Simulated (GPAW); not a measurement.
Runs of GPAW 26.7.0 on GaP. It takes space group P6_3mc (No. 186, hexagonal). Conventional cell: a = 3.842 Å, b = 3.842 Å, c = 6.333 Å, α = 90.00°, β = 90.00°, γ = 120.00°. Ga (site symmetry 3m) has 4 P at 2.36 to 2.37 Å as nearest neighbours. Around P (site symmetry 3m) lie 4 Ga at 2.36 to 2.37 Å. Measurements of this composition are mostly on another form, of space group No. 216.

| task | level | potentials or basis | spin | cell | k mesh | cutoff (eV) | smearing | maxiter | convergence | eigensolver | optimizer | fmax | mesh quality | gap on the mesh (eV) | pressure (GPa) | largest force (eV/Å) |
| --- | --- | --- | --- | --- | --- | --- | --- | --- | --- | --- | --- | --- | --- | --- | --- | --- |
| single point | LDA | the program's PAW data sets (release 1.2.1) made for this functional, pw | off | as given | 7 × 7 × 4 | 500 | fermi-dirac 0.05 eV | 120 | default | - | - | - | not flagged | 1.25 | -0.8 | - |
| relaxation of cell and atoms | OLYP+D3(BJ) | PAW data sets generated in the run's folder for this functional, pw | off | relaxed to -2 GPa | 6 × 6 × 3 | 600 | fermi-dirac 0.05 eV | 150 | - | davidson | FIRE | 0.02 eV/Å | not flagged | (b) | -2.0 | 0.01 |
| relaxation of cell and atoms | BLYP+D3(BJ) | PAW data sets generated in the run's folder for this functional, pw | off | relaxed | 6 × 6 × 3 | 600 | fermi-dirac 0.05 eV | 150 | - | davidson | LBFGS | 0.05 eV/Å | not flagged | (a) | 0.1 | 0.03 |
| band structure | vdW-DF-cx | GPAW PAW data sets (gpaw-data 1.2.1), pw | SOC, no magnetisation | as given | 6 × 6 × 3 | 600 | fermi-dirac 0.05 eV | 150 | - | - | - | - | not flagged | 1.36 | - | 0.02 |

Task: Fill in the values left out.

Result: (a) 1.38; (b) 1.67.

Caveats: an odd mesh through Γ misses points on the zone boundary, where band edges often lie (some runs); the real-space grid changes only in steps as the cell moves (some runs); the cutoff is short for stress and forces, so pressures can be off by a GPa or more (some runs); spin-orbit coupling was added after a scalar SCF, so levels and gaps hold it while energy, forces, pressure and moments don't (some runs); this program's spin-orbit splittings come out too wide for heavy elements (some runs); the PAW data sets were made with another functional, which shifts forces and pressure a little (some runs).

A k mesh can miss the band edges, and rows without SOC leave out spin-orbit coupling on Ga.

Runs at the PBE level aren't shown here.

Wall time of the runs with 4 atoms in the input: LDA single point, 16 s; BLYP+D3(BJ) cell relaxation, 44 s; OLYP+D3(BJ) cell relaxation, 44 s; vdW-DF-cx band structure, 52 s. They ran on one thread of various AMD EPYC, Arm Neoverse and Intel Xeon processors. Each time covers all that its run computed. The hosts were shared with other jobs.
